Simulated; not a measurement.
**A failing elastic run on WN₂**

These are results of DFT PBE+D3(BJ), scalar-relativistic, plane waves, PAW, not measurements.

Launched with:
```bash
dft run input.yaml --threads 1 --pin off --max-ram 3072MiB --backend cpu --events-out ev --progress --plain --runs-dir out
```

Input (bare energies are in eV):
```yaml
crystal:
  lattice:
    - [1.5029797171, 0.8677457442, 4.7404327664]
    - [-1.5029797171, 0.8677457442, 4.7404327664]
    - [0.0, -1.7354914885, 4.7404327664]
  atoms:
    - { symbol: W, position: [0.0, 0.0, 0.0] }
    - { symbol: "N", position: [0.2601650517, 0.2601650517, 0.2601650517] }
    - { symbol: "N", position: [0.7398349483, 0.7398349483, 0.7398349483] }
basis:
  ecutwfc: 420
kpoints:
  mp_grid: { grid: [12, 12, 12] }
hamiltonian:
  xc: pbe
  dispersion: d3bj
scf:
  occupations: { method: gaussian, width: 0.01 }
output:
  forces: true
  stress: true
  eigenvalues: true
  polarization: {}
elastic:
  mode: relaxed_ion
  stencil: two_point
```

The program ended with:
```
Error: output.polarization with scf.occupations: <smearing|tetrahedron|explicit> — the Berry phase is that of a manifold of filled bands, the same in number at every k-point — a smearing, tetrahedron or explicit fill defines no such manifold; use scf.occupations.method: fixed on an insulating deck
```

Problem. What in the input causes this, and what does a sound run give?

Solution. The cause is Berry-phase polarisation added. With this input instead (crystal left out)
```yaml
basis:
  ecutwfc: 420
kpoints:
  mp_grid: { grid: [12, 12, 12] }
hamiltonian:
  xc: pbe
  dispersion: d3bj
scf:
  occupations: { method: gaussian, width: 0.01 }
output:
  forces: true
  stress: true
  eigenvalues: true
elastic:
  mode: relaxed_ion
  stencil: two_point
```
the run finishes and gives the elastic coefficients (GPa; two-point stencil, strain 0.002 and ions relaxed unless stated):
```csv
setting,C11,C12,C44,C33,C13,C66
reference run,490.9,78.3,1.5,49.1,16.8,206.3
```
Spin–orbit coupling is left out, which matters for heavy elements.

Cost: 2 runs of about 3.8 core-minutes in all, on Intel Xeon Platinum 8488C (Sapphire Rapids) (shared hosts).